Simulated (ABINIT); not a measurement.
Crystal: YN.

```
Y N
1.0
     0.00000    2.43850    2.43850
     2.43850    0.00000    2.43850
     2.43850    2.43850    0.00000
Y N
1 1
Cartesian
  0.0000 0.0000 0.0000
  2.4385 2.4385 2.4385
```

Base run:

- Program: ABINIT 10.8.3 (patched build)
- Functional: PBE
- Potentials or basis: PseudoDojo NC SR PBE v0.4.1 standard
- Cutoff: 952 eV
- k mesh: 6 × 6 × 6
- Occupations: fixed
- Spin: no spin polarisation

Its results: band gap on the k mesh 0.16 eV, indirect (least direct gap 0.55 eV); pressure 2.6 GPa.

**Question.** The run is repeated on the same cell with these changes: k mesh from 6 × 6 × 6 to 7 × 7 × 7; occupations from fixed to fermi-dirac, width 0.05 eV. What comes out?

**Answer.** Band gap on the k mesh 0.27 eV, indirect (least direct gap 0.69 eV); pressure 2.5 GPa.

Caveats: an odd mesh through Γ misses points on the zone boundary, where band edges often lie (some runs).

Not every run made on this cell is shown here.

Time and hardware: of two timed runs behind this (PBE single point; inputs of 2 atoms), the shorter took 3 s of wall time and the longer 6.1 s, on 4 to 8 MPI ranks of Arm Neoverse V1 or Arm Neoverse V2. The hosts were shared with other jobs, which can slow a run.
